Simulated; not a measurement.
**SiO$_{2}$: random displacements**

Level of theory: DFT PBEsol, scalar-relativistic, plane waves, PAW. Cutoff 420 eV, Γ-centred 6×6×4 k-points, Gaussian smearing of 0.05 eV. No spin polarisation. Energies are free energies at this smearing, counted from the undisturbed cell; pressure is positive in compression.

The starting cell (relaxed at this level; this form isn't the usual structure):

```xyz
9
Lattice="5.0802 0.0000 0.0000 -2.5401 4.3996 0.0000 0.0000 0.0000 5.5584" Properties=species:S:1:pos:R:3 pbc="T T T"
Si   -1.2701    2.1998    1.8528
Si    1.2701    2.1998    3.7056
Si    2.5401    0.0000    0.0000
O     0.9570    3.4856    4.6320
O     2.5401    2.5716    2.7792
O     3.4971    0.9140    0.9264
O     1.5831    0.9140    4.6320
O     0.0000    1.8280    2.7792
O    -0.9570    3.4856    0.9264
```

After a displacement of all atoms with no net shift and a strain of the cell, the run gives ΔE = 302.1 meV/atom; stress (xx, yy, zz, yz, xz, xy; compression positive) (29.71, 7.23, 9.60, -15.84, 9.86, -7.61) GPa; gap on the mesh 4.50 eV.

```csv
atom,Fx (eV/Å),Fy,Fz
Si1,-4.148,-0.436,-9.630
Si2,-3.493,3.256,-0.206
Si3,0.318,-5.052,4.598
O4,1.689,-2.235,-2.877
O5,-2.440,1.477,1.592
O6,1.748,2.717,2.702
O7,-2.787,0.694,-1.179
O8,8.808,-1.848,7.150
O9,0.305,1.428,-2.151
```

**Question.** Which displacements (Å, in the unstrained cell) and strain were applied?

**Answer.**
| atom | ux | uy | uz |
| --- | --- | --- | --- |
| Si1 | -0.02 | -0.07 | 0.06 |
| Si2 | 0.04 | 0.04 | 0.00 |
| Si3 | 0.06 | 0.08 | -0.06 |
| O4 | -0.07 | 0.01 | 0.04 |
| O5 | 0.02 | -0.13 | -0.02 |
| O6 | 0.02 | -0.07 | -0.02 |
| O7 | 0.04 | 0.06 | 0.01 |
| O8 | -0.04 | 0.09 | -0.06 |
| O9 | -0.04 | -0.01 | 0.04 |
Strain (Voigt, engineering shear): (-0.0711, -0.0278, 0.0597, 0.1084, -0.0232, -0.0208).

Cost: 1 run of about 0.34 core-minutes, on Intel Xeon (Ice Lake) (shared hosts).